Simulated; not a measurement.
# ZrB: the effect of functional

The system is ZrB.

```
Zr B
1.0
     0.00000    2.34040    2.34040
     2.34040    0.00000    2.34040
     2.34040    2.34040    0.00000
Zr B
1 1
Direct
  0.00000 0.00000 0.00000
  0.50000 0.50000 0.50000
```

The cell isn't the ideal one: volume scaled by 1.02.

Alike in all runs:

* Program: an electronic-structure code
* Task: single point
* Potentials or basis: all-electron LAPW, scalar-relativistic
* Cutoff: 242 eV (chosen from the basis error)
* Basis error allowed: 0.001 eV/atom
* k mesh: 10 × 10 × 10
* Occupations: fermi-dirac, width 0.05 eV
* Spin: no spin polarisation

```tsv
functional	pressure (GPa)
LDA	20.0
PBEsol	?
r2SCAN	30.9
```

What does the run with functional PBEsol give?

Pressure 24.0 GPa.

Runs at the PBE level aren't shown here.

Cost: 3 timed runs behind this (inputs of 2 atoms) took 4.8 to 6.4 s of wall time each, on one thread of Intel Xeon Platinum 8488C (Sapphire Rapids). The hosts were shared, so the times are rough. The program was a development build.
